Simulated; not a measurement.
Crystal: YSb.

```
Sb Y
1.0
     0.00000    3.09500    3.09500
     3.09500    0.00000    3.09500
     3.09500    3.09500    0.00000
Sb Y
1 1
Cartesian
  0.0000 0.0000 0.0000
  3.0950 3.0950 3.0950
```

Base run:

```yaml
Program: an electronic-structure code
Functional: LDA
Potentials_or_basis: built-in PAW
Cutoff: "420 eV (not typed: the program's choice for these potentials)"
k_mesh: 8 × 8 × 8
Occupations: gaussian, width 0.1 eV
Spin: no spin polarisation
```

Its results: band gap on the k mesh none (metal or under the smearing width); pressure -3.9 GPa.

The run is repeated on the same cell with these changes: functional from LDA to PBE. What comes out?

Band gap on the k mesh none (metal or under the smearing width); pressure 0.4 GPa.

PBE binds less tightly than LDA, so the same cell stands under more pressure.

Caveats: the PAW data sets come from PBE, with cores solved anew for the run's functional, which leaves a small shift of forces and pressure (some runs).

Wall-clock times with 2 atoms in the input: LDA single point, 0.86 s; PBE single point, 0.91 s. They ran on 2 threads of Intel Xeon 6975P-C (Granite Rapids). The times give a sense of scale, and aren't a controlled comparison. The hosts were shared, so the times are rough. The program was a development build.
